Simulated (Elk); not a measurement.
## Momentum density of CdAg (Pm-3m)

```
Cd Ag
1.0
     3.33000    0.00000    0.00000
     0.00000    3.33000    0.00000
     0.00000    0.00000    3.33000
Cd Ag
1 1
Cartesian
  1.6650 1.6650 1.6650
  0.0000 0.0000 0.0000
```

The conventional cell has a = 3.330 Å, b = 3.330 Å, c = 3.330 Å, α = 90.00°, β = 90.00°, γ = 90.00°. Cd (atom 1) has 8 Ag at 2.88 Å as nearest neighbours. Around Ag (atom 2) lie 8 Cd at 2.88 Å.

Unless marked otherwise, the numbers come from LDA, all-electron APW+lo in Elk 11.2.3 with local patches, scalar-relativistic. k mesh 8×8×8, Fermi-Dirac smearing of 0.027 eV, RKmax 7.5. Cell and positions are as listed in the database, not relaxed. This phase needn't be the one found at ambient conditions.

The momentum density of the 37 electrons in bands (cores left out) is summed up to 8 bohr⁻¹ and integrated over planes: J(p) = ∬ ρ(p) d²p⊥, in electrons a cell per bohr⁻¹, impulse approximation, no correlation correction.

What are the directional profiles (Cartesian directions)?

```csv
p (bohr⁻¹),J[100],J[110],J[111]
0.00,11.248,11.079,11.109
0.25,10.851,10.842,10.817
0.50,9.729,9.736,9.678
0.75,8.061,8.126,8.102
1.00,7.285,7.268,7.306
1.25,6.274,6.279,6.351
1.50,5.171,5.164,5.215
1.75,4.064,4.169,4.078
2.00,3.218,3.199,3.130
2.25,2.446,2.404,2.437
2.50,1.805,1.805,1.837
2.75,1.273,1.295,1.332
3.00,0.931,0.931,0.914
3.25,0.675,0.678,0.655
3.50,0.488,0.482,0.480
3.75,0.349,0.352,0.356
4.00,0.262,0.264,0.268
```

How many electrons have |p| along the first direction under 4 bohr⁻¹?

Twice the area under J[100] is 34.19 (the cutoff trims the planes, and the coarse grid in p adds an error of a per cent or so) of 37; the rest lies at higher momentum, in the tails that orthogonality to the cores and any tightly bound shells give, or beyond the cutoff.

Keep in mind: this read-out of Elk was held against a second program or published values on a few crystals only; momentum cutoff trims the tails of tight shells; anisotropy of a metal carries mesh noise.

Run time: the Elk run behind this (2 atoms in its input, one SCF iteration) needed 69 s of wall time on one thread of Intel Xeon Platinum 8488C (Sapphire Rapids). The command was `OMP_NUM_THREADS=1 elk`. The host was shared with other jobs.
